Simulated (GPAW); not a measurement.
Te2W in GPAW: convergence with plane-wave cutoff (eV)

Input of the first run (plane-wave cutoff (eV) 200); the others differ in this setting and in those tied to it:

Contents of run.py:

```python
from ase.dft.bandgap import bandgap
from ase.io import read, write
from ase.units import GPa
from gpaw import GPAW, PW

atoms = read('POSCAR')

calc = GPAW(mode=PW(200),
            xc='LDA',
            kpts={'size': (5, 5, 1), 'gamma': True},
            occupations={'name': 'fermi-dirac', 'width': 0.05},
            nbands=25,
            convergence={'density': 1e-05, 'energy': 1e-05},
            maxiter=100,
            txt='gpaw.txt')
atoms.calc = calc
energy = atoms.get_potential_energy()
forces = atoms.get_forces()
stress = atoms.get_stress()
calc.write('gs.gpw')
write('result.traj', atoms)
print(f'Energy: {energy:.6f} eV')
print('Forces (eV/A):')
print(forces.round(4))
print('Stress (GPa):', (stress / GPa).round(3))
print('Fermi level:', round(calc.get_fermi_level(), 4), 'eV')
print(f'Gap: {bandgap(calc)[0]:.4f} eV, direct: {bandgap(calc, direct=True)[0]:.4f} eV')
```

POSCAR

```
Te2W
1.0
    3.5605951590      0.0000000000      0.0000000000
   -1.7802975795      3.0835658603      0.0000000000
    0.0000000000      0.0000000000     17.3823901800
W Te
1 2
Direct
    0.0000000000      0.0000000000      0.0000000000
    0.3333333333      0.6666666667      0.1031668700
    0.3333333333      0.6666666667      0.8968331300
```

Potentials or basis: the program's PAW data sets (release 1.2.1) made for this functional, pw.

Launch:

```bash
$ OMP_NUM_THREADS=1 python run.py
```

Hardware: 1 thread of Arm Neoverse V2, on a shared host.

The values tried are 200, 250, 300, 350, 400, 500, 600, 800, 1000, loosest first. From which on does the largest force stay within 0.005 eV/Å of the tightest run that finished?

From 300 on.

| plane-wave cutoff (eV) | energy less the tightest run, at zero smearing (meV/atom) | largest force (eV/Å) | gap on the mesh (eV) | SCF cycles | CPU time (s) | peak memory (GiB) |
| --- | --- | --- | --- | --- | --- | --- |
| 200 | 182.46 | 0.484 | 1.608 | 10 | 3.3 | 0.13 |
| 250 | 106.33 | 0.500 | 1.606 | 11 | 4.2 | 0.14 |
| 300 | 58.53 | 0.518 | 1.604 | 12 | 5.7 | 0.15 |
| 350 | 30.41 | 0.521 | 1.602 | 12 | 6.4 | 0.15 |
| 400 | 14.21 | 0.512 | 1.602 | 12 | 9.5 | 0.17 |
| 500 | 2.73 | 0.516 | 1.602 | 12 | 11 | 0.19 |
| 600 | 0.46 | 0.517 | 1.602 | 12 | 16 | 0.21 |
| 800 | 0.01 | 0.517 | 1.602 | 12 | 23 | 0.26 |
| 1000 | 0.00 | 0.517 | 1.602 | 12 | 31 | 0.32 |

Against the tightest run, the energy stays within 1 meV/atom from 600 on; the gap on the mesh stays within 0.01 eV from 200 on. The tightest run that finished is the yardstick and may itself not be fully converged.

Caveat, for the tightest run too: the k mesh is coarse; spin-orbit coupling is left out, which moves the levels of the heavy elements.
